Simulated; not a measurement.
# BaC2: the effect of functional

The system is BaC2.

```
CELL_PARAMETERS angstrom
-2.20352 2.20352 3.63449
2.20352 -2.20352 3.63449
2.20352 2.20352 -3.63449
ATOMIC_POSITIONS crystal
Ba 0.00000 0.00000 0.00000
C 0.41299 0.41299 0.00000
C 0.58701 0.58701 0.00000
```

The cell comes from a database or a generator and needn't be the stable form of this composition.

Alike in all runs:

| Property | Result |
| --- | --- |
| Program | unnamed code |
| Task | band structure |
| Potentials or basis | built-in PAW |
| Cutoff | 420 eV (not typed: the program's choice for these potentials) |
| k mesh | 9 × 9 × 9 |
| Occupations | fermi-dirac, width 0.05 eV |
| Spin | no spin polarisation |

| functional | gap on the mesh (eV) | pressure (GPa) | largest force (eV/Å) |
| --- | --- | --- | --- |
| LDA | 1.53 | -4.2 | 0.60 |
| PBE | ? | ? | ? |
| PBEsol | 1.58 | -2.3 | 0.06 |

Question: What does the run with functional PBE give?

Answer: gap on the mesh 1.70 eV; pressure -0.6 GPa; largest force 0.10 eV/Å.

Caveats: spin-orbit coupling is left out, which moves the levels of the heavy elements; the PAW data sets come from PBE, with cores solved anew for the run's functional, which leaves a small shift of forces and pressure (some runs).

A k mesh can miss the band edges.

Wall times with 3 atoms in the input: PBEsol band structure, 5.5 s on 2 threads of Intel Xeon at 2.7 GHz; PBE band structure, 5.6 s on 2 threads of Intel Xeon at 2.7 GHz; LDA band structure, 13 s on one thread of Intel Xeon at 2.3 GHz. Each time covers all that its run computed. The hosts were shared with other jobs. The program was a development build.
